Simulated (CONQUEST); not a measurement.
# HgF2 under changes of volume

One of the cells (14.169 Å³/atom); the others are scaled copies at fixed shape and fractional positions:

```
CELL_PARAMETERS angstrom
3.91737 0.00000 0.00000
0.00000 3.91737 0.00000
0.00000 0.00000 5.54000
ATOMIC_POSITIONS crystal
Hg 0.00000 0.00000 0.00000
Hg 0.50000 0.50000 0.50000
F 0.00000 0.50000 0.25000
F 0.50000 0.00000 0.75000
F 0.00000 0.50000 0.75000
F 0.50000 0.00000 0.25000
```

```yaml
Program: CONQUEST 1.3
Functional: PBEsol
Potentials_or_basis: PseudoDojo NC PBEsol, DZP, grid of 48 × 48 × 60 points
k_mesh: 7 × 7 × 5
Occupations: fermi-dirac, width 0.05 eV
Spin: no spin polarisation
```

```tsv
volume (Å³/atom)	energy over the lowest point (meV/atom)	pressure (GPa)	gap on the mesh (eV)
13.319	21.37	8.0	0.80
13.603	9.78	5.0	0.80
13.886	3.09	2.8	0.80
14.169	0.00	0.7	0.80
14.453	?	?	?
14.736	5.82	-3.6	0.78
15.019	13.23	-4.8	0.78
```

Q: What does the run at 14.453 Å³/atom give?

A: Energy over the lowest point 0.94 meV/atom; pressure -1.8 GPa; gap on the mesh 0.79 eV.

Worked out: A Birch-Murnaghan fit of order 3 (a polynomial in V^(-2/3)) to the other rows has its minimum at 14.23 Å³/atom with B0 = V·E''(V) = 105 GPa and B' = 4.0. It gives 1.24 meV/atom at 14.453 Å³/atom, against the run's 0.94, and -dE/dV = -1.6 GPa, against -1.8. A parabola through the other rows of the gap, of slope -0.294 eV per unit of ln V there, gives 0.79 eV, against the run's 0.79.

Energies are extrapolated to zero smearing.

Caveats: spin-orbit coupling is left out, which moves the levels of the heavy elements; an odd mesh through Γ misses points on the zone boundary, where band edges often lie; the basis of atomic orbitals isn't converged, which shifts pressures, moduli and gaps; the run breaks the cell's symmetry a little (some runs).

Cost: 7 timed runs behind this (PBEsol equation of state) took 63 to 71 s of wall time each (median 66 s), on one thread of Intel Xeon 6975P-C (Granite Rapids). Launch command: `OMP_NUM_THREADS=1 Conquest`. The hosts were shared with other jobs.
